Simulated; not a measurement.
Crystal: CsBr.

```
Cs Br
1.0
     4.32562    0.00000    0.00000
     0.00000    4.32562    0.00000
     0.00000    0.00000    4.32562
Cs Br
1 1
Direct
  0.00000 0.00000 0.00000
  0.50000 0.50000 0.50000
```

The cell comes from a database or a generator and needn't be the stable form of this composition.

```yaml
Program: an electronic-structure code
Task: relaxation of cell and atoms
Functional: PBE
Potentials_or_basis: all-electron LAPW, scalar-relativistic
Basis_error_allowed: 0.001 eV/atom
k_mesh: 5 × 5 × 5
Occupations: fermi-dirac, width 0.05 eV
Spin: no spin polarisation
```

At the start: volume 40.47 Å³/atom.

**Question.** How do energy, volume and symmetry change on relaxing?

**Answer.** Over 4 steps the energy falls by 3.3 meV/atom and the volume is 42.20 Å³/atom (+4.3 %); space group Pm-3m (No. 221, to 0.05 Å).

The path:
```
step  energy change (eV)  largest force (eV/Å)  volume (Å³)
   1              0.0000                0.0000        80.94
   2             -0.0040                0.0000        82.26
   3             -0.0066                0.0000        84.40
   4             -0.0066                0.0000        84.40
```

Final structure:
```yaml
crystal:
  lattice:
    - [4.38645, 0.00000, 0.00000]
    - [0.00000, 4.38645, 0.00000]
    - [0.00000, 0.00000, 4.38645]
  atoms:
    - { symbol: Cs, position: [0.00000, 0.00000, 0.00000] }
    - { symbol: Br, position: [0.50000, 0.50000, 0.50000] }
```

Cost: the PBE cell relaxation behind this (2 atoms in its input) took 7.2 s of wall time on one thread of Arm Neoverse V1, with a peak memory of 0.23 GiB. The command was `dft run input.yaml --threads 1 --pin off --max-ram 3072MiB --backend cpu --events-out ev --progress --plain --runs-dir out`. The host was shared, so the time is rough. The program was a development build.
